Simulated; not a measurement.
# Ta2Co (I4/mcm): equation of state, part 2 of 2

The steps go on from the part before.

### 8 Single point, PBE, collinear spin, ferromagnetic start, 16.24 Å³/atom (volume scaled by 1.06)

Input file input.yaml:

```yaml
crystal:
  lattice:
    - [-3.1018039759, 3.1018039759, 2.5314561695]
    - [3.1018039759, -3.1018039759, 2.5314561695]
    - [3.1018039759, 3.1018039759, -2.5314561695]
  atoms:
    - { symbol: Ta, position: [0.338646155, 0.838646155, 0.17729231] }
    - { symbol: Ta, position: [0.838646155, 0.661353845, 0.5] }
    - { symbol: Ta, position: [0.161353845, 0.338646155, 0.5] }
    - { symbol: Ta, position: [0.661353845, 0.161353845, 0.82270769] }
    - { symbol: Co, position: [0.75, 0.75, 0.0], spin: 2.0 }
    - { symbol: Co, position: [0.25, 0.25, 0.0], spin: 2.0 }
hamiltonian:
  xc: pbe
  pseudopotentials: { kind: paw }
magnetization:
  spin_polarized: true
kpoints:
  mp_grid: { grid: [7, 7, 7] }
scf:
  occupations: { method: fermi_dirac, width: 0.05 }
output:
  forces: true
  stress: true
  eigenvalues: true
```

Potentials or basis: built-in PAW.

On the command line:

```sh
$ dft run input.yaml --threads 2 --pin off --max-ram 5120MiB --backend cpu --events-out ev --progress --plain --runs-dir out
```

Log:

```text
Warning: RAYON_NUM_THREADS=2 ignored (pool sized by the plan → 2); use --threads N
Engine: dft, x86_64-unknown-linux-gnu
Pseudopotentials: kind: paw
Pseudopotential: Ta, paw, valence charge 13, recommended cutoff 420 eV (normal), Ta.paw
Pseudopotential: Co, paw, valence charge 17, recommended cutoff 420 eV (normal), Co.paw
Functional definition: PBE
  parameter kappa = 0.804
[... 69 lines left out ...]
  atom   5  Co     0.00000000    -0.00000000     0.00000000
  atom   6  Co     0.00000000    -0.00000000     0.00000000
  max |Σ_I F_I| component: 1.39e-17 eV/Å
--- Stress (GPa, compression-positive) ---
       -8.135526       0.000000       0.000000
        0.000000      -8.135526       0.000000
        0.000000       0.000000      -9.099963
  P = ⅓ Tr σ = -8.4570 GPa (-84.570 kbar)
--- Band table (eV; the first three rows and the last of 80) ---
  k-point 0 ↑: bands = ["-76.8089", "-76.7940", "-49.6287", "-49.5932", "-49.5521", "-49.5521", "-40.2252", "-40.0789", "-40.0494", "-40.0494", "-40.0343", "-40.0343", "-16.3696", "-16.3030", "-16.2314", "-16.2314", "-16.1730", "-16.1730", "-16.0612", "-16.0219", "-15.9951", "-15.7690", "-15.7594", "-15.7594", "9.8217", "13.9699", "14.1441", "14.4925", "14.4925", "15.2182", "15.4444", "16.1669", "16.2506", "16.4700", "16.5319", "16.5319", "16.8892", "16.8892", "17.2807", "17.5063", "17.5063", "17.8031", "17.8508", "17.8508", "18.4598", "18.9500", "19.0328", "19.3373", "19.6132", "19.9759", "19.9759", "22.2160", "22.4790", "22.4790"]
  k-point 1 ↑: bands = ["-76.8088", "-76.7940", "-49.6262", "-49.5930", "-49.5550", "-49.5521", "-40.2250", "-40.0789", "-40.0494", "-40.0490", "-40.0343", "-40.0342", "-16.3549", "-16.3208", "-16.2550", "-16.2324", "-16.1704", "-16.1439", "-16.0521", "-16.0061", "-15.9918", "-15.7886", "-15.7749", "-15.7604", "10.0510", "13.8935", "14.0764", "14.6285", "14.6620", "14.9254", "15.4716", "15.6523", "16.1180", "16.3813", "16.5132", "16.9045", "16.9981", "17.0781", "17.1703", "17.3300", "17.4275", "17.7237", "17.8124", "17.8474", "18.4270", "18.9735", "19.2163", "19.4130", "19.8215", "19.9479", "19.9480", "22.2149", "22.2628", "22.6583"]
  k-point 2 ↑: bands = ["-76.8088", "-76.7940", "-49.6203", "-49.5912", "-49.5630", "-49.5522", "-40.2248", "-40.0789", "-40.0495", "-40.0483", "-40.0343", "-40.0341", "-16.3448", "-16.3066", "-16.2953", "-16.2345", "-16.1579", "-16.1096", "-16.0526", "-16.0161", "-15.9317", "-15.8545", "-15.7932", "-15.7634", "10.7043", "13.5569", "14.2902", "14.3518", "14.6436", "14.9639", "15.1100", "15.5990", "16.0099", "16.0265", "16.4531", "16.7555", "16.9109", "16.9147", "17.3152", "17.3866", "17.5564", "17.6007", "17.7716", "17.8408", "18.2973", "19.0205", "19.4678", "19.8962", "19.9035", "19.9316", "20.3505", "21.6496", "22.3601", "22.7837"]
  k-point 39 ↓: bands = ["-76.8088", "-76.7939", "-49.5921", "-49.5856", "-49.5753", "-49.5748", "-40.2239", "-40.0789", "-40.0479", "-40.0479", "-40.0340", "-40.0340", "-16.4349", "-16.3671", "-16.2369", "-16.1484", "-16.1283", "-16.0872", "-16.0580", "-15.9558", "-15.8871", "-15.8828", "-15.8521", "-15.8410", "13.0433", "13.6027", "13.8969", "13.9032", "14.2577", "15.2482", "15.3265", "15.4488", "15.6307", "15.7432", "15.8571", "16.1802", "16.5049", "16.6269", "16.7661", "16.7809", "17.4931", "17.5538", "17.6089", "18.6597", "19.0166", "19.3531", "19.4656", "19.7552", "20.3256", "20.8006", "20.8895", "21.1133", "21.8441", "21.9339"]
```

Wall time 12 s (2 threads of INTEL XEON PLATINUM 8581C at 2.10GHz (Emerald Rapids), shared host); peak memory 0.69 GiB.

What came out:

| Property | Result |
| --- | --- |
| Free energy | -49982.7658 eV |
| Pressure | -8.5 GPa |
| Largest force | 0.080 eV/Å |
| Band gap on the k mesh | none (metal or under the smearing width) |
| Net moment | 0.00 μB per cell |
| Absolute moment | 0.00 μB per cell |

Caveat: the starting moments collapsed, and a magnetic state may lie lower; the starting moments weren't kept.

### 9 Equation of state, PBE, collinear spin, ferromagnetic start

Potentials or basis: built-in PAW.

No new run: the results of the series are fitted here.

Results:

```yaml
Equilibrium_volume: 15.58 Å³/atom
Bulk_modulus_at_fixed_shape_and_positions: 224 GPa
Pressure_derivative_of_the_bulk_modulus: 4.1
```

Energy against volume, from the lowest point:
```
volume (Å³/atom)  energy (meV/atom)
          14.399              71.79
          14.705              38.05
          15.012              15.54
          15.318               3.18
          15.624               0.00
          15.931               5.14
          16.237              17.79
```

Caveat: the cell was scaled at fixed shape and fractional positions, which overstates the stiffness of a crystal with free parameters, most of all of layers and chains. The run has no spin-orbit coupling, so splittings on Ta are missing.
